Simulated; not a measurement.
The system is Mo2C.

```
Mo C
1.0
     3.05605    0.00000    0.00000
    -1.52802    2.64662    0.00000
     0.00000    0.00000    4.63896
Mo C
2 1
Direct
  0.66667 0.33333 0.75023
  0.33333 0.66667 0.24977
  0.00000 0.00000 0.50000
```

The cell comes from a database or a generator and needn't be the stable form of this composition.

Base run:

| Property | Result |
| --- | --- |
| Program | unnamed code |
| Functional | PBEsol |
| Potentials or basis | all-electron PAW datasets made for the crystal |
| Cutoff | 360 eV |
| Density cutoff | 1440 eV |
| k mesh | 10 × 10 × 6 |
| Occupations | fermi-dirac, width 0.05 eV |
| Spin | no spin polarisation |

Its results: pressure -5.8 GPa; largest force 0.124 eV/Å.

Q: After a change of settings the same cell gave: pressure -1.6 GPa; largest force 0.106 eV/Å. Which change was it?
A. potentials or basis from all-electron PAW datasets made for the crystal to all-electron LAPW, scalar-relativistic; cutoff from 360 eV to 303 eV; density cutoff from 1440 eV to 1212 eV
B. functional from PBEsol to LDA; potentials or basis from all-electron PAW datasets made for the crystal to all-electron LAPW, scalar-relativistic; cutoff from 360 eV to 303 eV; density cutoff from 1440 eV to 1212 eV
C. potentials or basis from all-electron PAW datasets made for the crystal to all-electron LAPW, inner shells corrected to Dirac's equation; cutoff from 360 eV to 303 eV; density cutoff from 1440 eV to 1212 eV
D. potentials or basis from all-electron PAW datasets made for the crystal to all-electron LAPW, non-relativistic; cutoff from 360 eV to 304 eV; density cutoff from 1440 eV to 1214 eV

A: D.

Caveats: relativity is left out, which matters for the heavier elements (some runs).

Not every run made on this cell is shown here.

Time and hardware: 6 timed runs behind this (inputs of 3 atoms) needed 7.8 to 58 s of wall time each (median 21 s), on 2 threads of various AMD EPYC and Arm Neoverse processors. Of these: LDA band structure, 18 s; PBEsol single point, 24 s; PBEsol band structure (3 runs), 18 to 58 s each. Launch command: `dft run input.yaml --threads 2 --pin off --max-ram 8192MiB --backend cpu --events-out ev --progress --plain --runs-dir out`. The times give a sense of scale, and aren't a controlled comparison. The hosts were shared, so the times are rough. The program was a development build.
